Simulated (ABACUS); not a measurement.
**TaAl3 under changes of volume**

One of the cells (15.751 Å³/atom); the others are scaled copies at fixed shape and fractional positions:

```xyz
4
Lattice="-1.9206 1.9206 4.2701 1.9206 -1.9206 4.2701 1.9206 1.9206 -4.2701" Properties=species:S:1:pos:R:3 pbc="T T T"
Ta    0.0000    0.0000    4.2701
Al    1.9206    0.0000    2.1351
Al    0.0000    1.9206    2.1351
Al    0.0000    0.0000    0.0000
```

| Quantity | Value |
| --- | --- |
| Program | ABACUS 3.10.1 |
| Functional | PBE |
| Potentials or basis | PseudoDojo NC SR 0.4.1 PBE standard |
| Cutoff | 789 eV |
| Density cutoff | 3157 eV |
| Basis | plane waves |
| k mesh | 10 × 10 × 10 |
| Occupations | fermi-dirac, width 0.05 eV |
| Spin | no spin polarisation |

| volume (Å³/atom) | energy over the lowest point (meV/atom) | pressure (GPa) |
| --- | --- | --- |
| 14.806 | ? | ? |
| 15.121 | 17.67 | 7.6 |
| 15.436 | 5.97 | 4.4 |
| 15.751 | 0.27 | 1.5 |
| 16.066 | 0.00 | -1.1 |
| 16.381 | 4.64 | -3.5 |
| 16.696 | 13.72 | -5.7 |

Task: What does the run at 14.806 Å³/atom give?

Result: Energy over the lowest point 35.99 meV/atom; pressure 11.1 GPa.

Worked out: A Birch-Murnaghan fit of order 3 (a polynomial in V^(-2/3)) to the other rows has its minimum at 15.92 Å³/atom with B0 = V·E''(V) = 132 GPa and B' = 4.1 at fixed shape and positions, which overstates the stiffness. It gives 36.02 meV/atom at 14.806 Å³/atom, against the run's 35.99, and -dE/dV = 11.1 GPa, against 11.1.

Energies are extrapolated to zero smearing.

Caveats: there are fewer bands than atomic start orbitals, so a level may be missed at k points of high symmetry.

Cost: 7 timed runs behind this (PBE equation of state; inputs of 4 atoms) took 36 to 47 s of wall time each (median 39 s), on 4 MPI ranks of Intel Xeon Platinum 8375C (Ice Lake). Launch command: `OMP_NUM_THREADS=1 mpirun -np 4 abacus > log`. The hosts were shared with other jobs, which can slow a run.
